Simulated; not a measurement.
input.yaml

```yaml
crystal:
  lattice:
    - [2.9419815601, 0.0, 0.0]
    - [0.0, 2.9419815601, 0.0]
    - [0.0, 0.0, 3.6585607555]
  atoms:
    - { symbol: Hg, position: [0.0, 0.0, 0.0] }
    - { symbol: Pd, position: [0.5, 0.5, 0.5] }
basis:
  ecutwfc: 420
kpoints:
  mp_grid: { grid: [14, 14, 12] }
hamiltonian:
  xc: pbe
scf:
  occupations: { method: gaussian, width: 0.1 }
output:
  forces: true
  stress: true
  eigenvalues: true
relax:
  adjacent_minimum: "off"
  f_tol: 0.01
  max_steps: 30
  cell: { stress_tol: 0.1, fix: [volume] }
```

Command:
```bash
dft run input.yaml --threads 1 --pin off --max-ram 2560MiB --backend cpu --events-out ev --progress --plain --runs-dir out
```

These are results of an electronic-structure code, DFT PBE, scalar-relativistic, plane waves, PAW, not measurements.

Part of what the program printed, abridged:

```
Pseudopotentials: kind: paw
Pseudopotential: Hg, paw, valence charge 20, recommended cutoff 420 eV (normal)
Pseudopotential: Pd, paw, valence charge 18, recommended cutoff 420 eV (normal)
Functional definition: PBE
Crystal: 2 atoms, lattice volume = 31.666 Å³
Basis set: ecut = 420 eV, 609 PW (Γ), exchange–correlation on 40×40×50 points (8 copies of the dense FFT grid, shifted against one another)
Bands: 23, of which v1, the nominal top of the filled ones, is band 19 counted from 1 (18 counted from 0)
Symmetry: 16 space group operations
Space group: P4/mmm (ITA 123), of the structure as read, at distance tolerance 3.2e-5 Å
k-points: 252 of 2352
Initial density: superposition of atomic densities (neutral atoms: chi_scale 0, normalization atom), corrected by the library's trained network
Initial wavefunctions: pseudopotential atomic-orbital guess
Functional: x = pbe(κ = 0.804, μ = 0.21951497), c = pbe(β = 0.06672455)
SCF iter   1: F=—  HF=-20786.406969 eV  |F-HF|=—  |Δ(HF+E_count)|=         —  Δρ=3.89e-3  dr2=2.09e-3  ethr=1.77e-3  ⟨swp⟩=5.0  Hψ=22797  notcnv=0
SCF iter   2: F=—  HF=-20786.408061 eV  |F-HF|=—  |Δ(HF+E_count)|=   1.09e-3  Δρ=1.94e-3  dr2=4.37e-4  ethr=5.51e-6  ⟨swp⟩=2.0  Hψ=9873  notcnv=0
SCF iter   3: F=—  HF=-20786.408034 eV  |F-HF|=—  |Δ(HF+E_count)|=   2.63e-5  Δρ=4.00e-4  dr2=4.63e-5  ethr=1.15e-6  ⟨swp⟩=2.5  Hψ=10263  notcnv=0
SCF iter   4: F=—  HF=-20786.408002 eV  |F-HF|=—  |Δ(HF+E_count)|=   3.24e-5  Δρ=1.22e-4  dr2=6.10e-6  ethr=1.22e-7  ⟨swp⟩=2.4  Hψ=7852  notcnv=0
SCF iter   5: F=—  HF=-20786.408000 eV  |F-HF|=—  |Δ(HF+E_count)|=   1.83e-6  Δρ=3.87e-5  dr2=9.32e-7  ethr=1.60e-8  ⟨swp⟩=2.1  Hψ=7207  notcnv=0
SCF iter   6: F=-20786.408000 eV  HF=-20786.408000 eV  |F-HF|=4.14e-9  |Δ(HF+E_count)|=   2.54e-7  Δρ=1.06e-5  dr2=2.92e-8  ethr=2.63e-10  ⟨swp⟩=3.3  Hψ=21270  notcnv=0
SCF 1 converged in 6 iterations: F = -20786.408000 eV  dr2 = 2.92e-8
relax step   1: F+E_penalty+E_count = -20786.40799994 eV  Δ(F+E_penalty+E_count) = +0.000e0 eV  max|allowed force component| = 1.578e-30 eV/Å  Δτ_max = 0.0000 Å  P = +21.425 GPa  Ω = 31.666 Å³  fix = [volume]  reactions: volume +21.425 GPa (6 SCF iters, dr2 threshold 1.00e-7 eV, accepted)
Initial density: handed on by an earlier stage of this run
Initial wavefunctions: pseudopotential atomic-orbital guess (no wavefunctions were taken with the density)
SCF iter   1: F=—  HF=-20786.408026 eV  |F-HF|=—  |Δ(HF+E_count)|=         —  Δρ=1.04e-5  dr2=2.89e-8  ethr=6.80e-9  ⟨swp⟩=3.6  Hψ=38368  notcnv=0
SCF iter   2: F=—  HF=-20786.408000 eV  |F-HF|=—  |Δ(HF+E_count)|=   2.60e-5  Δρ=6.96e-6  dr2=1.55e-8  ethr=7.60e-11  ⟨swp⟩=2.3  Hψ=9169  notcnv=0
SCF iter   3: F=—  HF=-20786.408000 eV  |F-HF|=—  |Δ(HF+E_count)|=  8.37e-11  Δρ=2.57e-6  dr2=2.63e-9  ethr=4.08e-11  ⟨swp⟩=2.3  Hψ=8004  notcnv=0
SCF iter   4: F=—  HF=-20786.408000 eV  |F-HF|=—  |Δ(HF+E_count)|=  7.35e-10  Δρ=1.14e-6  dr2=2.77e-10  ethr=6.93e-12  ⟨swp⟩=2.0  Hψ=7230  notcnv=0
SCF iter   5: F=-20786.408000 eV  HF=-20786.408000 eV  |F-HF|=3.64e-12  |Δ(HF+E_count)|=  3.64e-12  Δρ=2.69e-7  dr2=2.57e-11  ethr=1.00e-12  ⟨swp⟩=4.0  Hψ=19180  notcnv=0
SCF 2 converged in 5 iterations: F = -20786.408000 eV  dr2 = 2.57e-11
SCF converged after 5 iterations
Free energy (F): -20786.408000 eV
Harris-Foulkes:  -20786.408000 eV  (|F-HF|=3.64e-12)
Internal energy: -20786.406119 eV  (E = F + TS)
E sigma→0 (E₀):  -20786.407059 eV
Entropy (-TS):   -0.001881 eV (-0.941 meV/atom)
Fermi energy:    21.595225 eV
--- Per-component energies (eV) ---
  E_band       = -380.418150
  E_kinetic    = 1123.523723
  E_local      = -3705.346963  (includes V_loc(G=0)·N_el)
  E_nonlocal   = 289.649474
  E_hartree    = 1579.979397
  E_xc         = -391.915187
  E_vxc        = -477.884461  (∫ρ·V_xc dr)
  E_paw        = -13694.780193  (= ΣΔE_a)
  E_vpaw       = -770.319839  (= ΣTr[D̂ρ^β])
  E_aug_tail   = 0.001115  (compensation charges beyond the density's cutoff)
  E_ewald      = -5987.517486
  E_smearing   = -0.001881  (= −TS)
--- Forces (eV/Å), atoms counted from 1 ---
  atom   1  Hg     0.00000000     0.00000000     0.00000000
  atom   2  Pd     0.00000000     0.00000000     0.00000000
--- Stress (GPa, compression-positive) ---
       21.406743       0.000000       0.000000
        0.000000      21.406743       0.000000
        0.000000       0.000000      21.461411
  P = ⅓ Tr σ = 21.4250 GPa (214.250 kbar)
--- Band table (eV; the first three rows and the last of 252) ---
  k-point 0: bands = ["-93.8415", "-62.8356", "-42.2826", "-42.2826", "-42.2788", "-28.6370", "-28.5334", "-28.5334", "11.1981", "12.4721", "12.8019", "14.3174", "14.3174", "14.9300", "17.8533", "18.6146", "19.9878", "19.9878", "20.1254", "23.9719", "30.1018", "30.1018", "30.4880"]
  k-point 1: bands = ["-93.8415", "-62.8355", "-42.2825", "-42.2825", "-42.2789", "-28.6378", "-28.5334", "-28.5334", "11.2771", "12.4881", "12.8581", "14.3282", "14.3282", "14.9367", "17.8188", "18.5741", "19.9128", "19.9128", "20.1120", "23.4068", "30.3091", "30.3091", "31.2036"]
  k-point 2: bands = ["-93.8415", "-62.8355", "-42.2825", "-42.2825", "-42.2793", "-28.6398", "-28.5335", "-28.5335", "11.4985", "12.5325", "13.0334", "14.3586", "14.3586", "14.9552", "17.7242", "18.4365", "19.7148", "19.7148", "20.0751", "22.1902", "30.9031", "30.9031", "32.8879"]
  k-point 251: bands = ["-93.8378", "-62.8205", "-42.3399", "-42.3399", "-42.2709", "-28.6322", "-28.6322", "-28.6268", "12.8405", "13.4099", "13.4099", "14.9968", "15.8018", "16.7487", "17.1002", "17.1002", "19.6910", "20.7541", "23.6257", "27.2251", "27.2251", "28.3405", "28.3405"]
--- Relaxed structure (1 steps of the walk, 1 accepted, 1 SCFs on fresh bases) ---
  F+E_penalty+E_count = -20786.40799995 eV   max|allowed force component| = 3.353e-30 eV/Å   (the final SCF, on the basis selected at the relaxed cell)
  cell:  # Å, volume = 31.6658 Å³
    - [2.9419815601, 0.0, 0.0]
    - [0.0, 2.9419815601, 0.0]
    - [0.0, 0.0, 3.6585607555]
  atoms:
    - { symbol: Hg, position: [0.0, 0.0, 0.0] }
    - { symbol: Pd, position: [0.5, 0.5, 0.5] }
```

The relaxation met its thresholds.

Time: 16 s on 1 thread of Arm Neoverse V2 (shared host), peak memory 0.42 GiB.

Spin–orbit coupling is left out, which can shift energies with elements as heavy as these.